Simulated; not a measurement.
ZrSiS:

```
Zr S Si
1.0
     3.54400    0.00000    0.00000
     0.00000    3.54400    0.00000
     0.00000    0.00000    8.05500
Zr S Si
2 2 2
Direct
  0.50000 0.00000 0.72750
  0.00000 0.50000 0.27250
  0.50000 0.00000 0.37800
  0.00000 0.50000 0.62200
  0.50000 0.50000 0.00000
  0.00000 0.00000 0.00000
```

| Quantity | Value |
| --- | --- |
| Program | unnamed code |
| Task | relaxation of cell and atoms |
| Functional | RPBE |
| Dispersion | D3(BJ) |
| Potentials or basis | built-in PAW |
| Cutoff | 420 eV (not typed: the program's choice for these potentials) |
| k mesh | 8 × 8 × 4 |
| Occupations | fermi-dirac, width 0.05 eV |
| Spin | no spin polarisation |

At the start: volume 16.86 Å³/atom.

Task: How do energy, volume and symmetry change on relaxing?

Result: It ends after 7 steps and the volume is 14.39 Å³/atom (-14.7 %); space group P4/nmm (No. 129, to 0.05 Å).

The path:
```
step  energy change (eV)  largest force (eV/Å)  volume (Å³)
   1              0.0000                0.4561       101.17
   2             -1.1297                0.9700        88.84
   3             -1.1846                0.7029        85.13
   4             -1.2183                0.0217        86.45
   5             -1.2184                0.0256        86.33
   6             -1.2184                0.0005        86.34
   7             -1.2166                0.0010        86.34
```

Final structure:
```cif
data_structure
_symmetry_space_group_name_H-M 'P 1'
_symmetry_Int_Tables_number 1
_cell_length_a 3.3594
_cell_length_b 3.3594
_cell_length_c 7.6507
_cell_angle_alpha 90.000
_cell_angle_beta 90.000
_cell_angle_gamma 90.000
_cell_volume 86.34
loop_
_atom_site_label
_atom_site_type_symbol
_atom_site_fract_x
_atom_site_fract_y
_atom_site_fract_z
_atom_site_occupancy
Zr1 Zr 0.50000 0.00000 0.72733 1
Zr2 Zr 0.00000 0.50000 0.27267 1
S1 S 0.50000 0.00000 0.38318 1
S2 S 0.00000 0.50000 0.61682 1
Si1 Si 0.50000 0.50000 0.00000 1
Si2 Si 0.00000 0.00000 0.00000 1
```

Caveat: the plane-wave basis is chosen anew once the cell has moved, so the energies of steps on either side of that aren't comparable; the volume moved by -15 % from the deposited cell, more than functionals usually miss; the PAW data sets come from PBE, with cores solved anew for the run's functional, which leaves a small shift of forces and pressure.

Time and hardware: the RPBE+D3(BJ) cell relaxation behind this (6 atoms in its input) took 16 s of wall time on 2 threads of Intel Xeon Platinum 8488C (Sapphire Rapids), with a peak memory of 0.49 GiB. Command: `dft run input.yaml --threads 2 --pin off --max-ram 5632MiB --backend cpu --events-out ev --progress --plain --runs-dir out`. The host was shared, so the time is rough. The program was a development build.
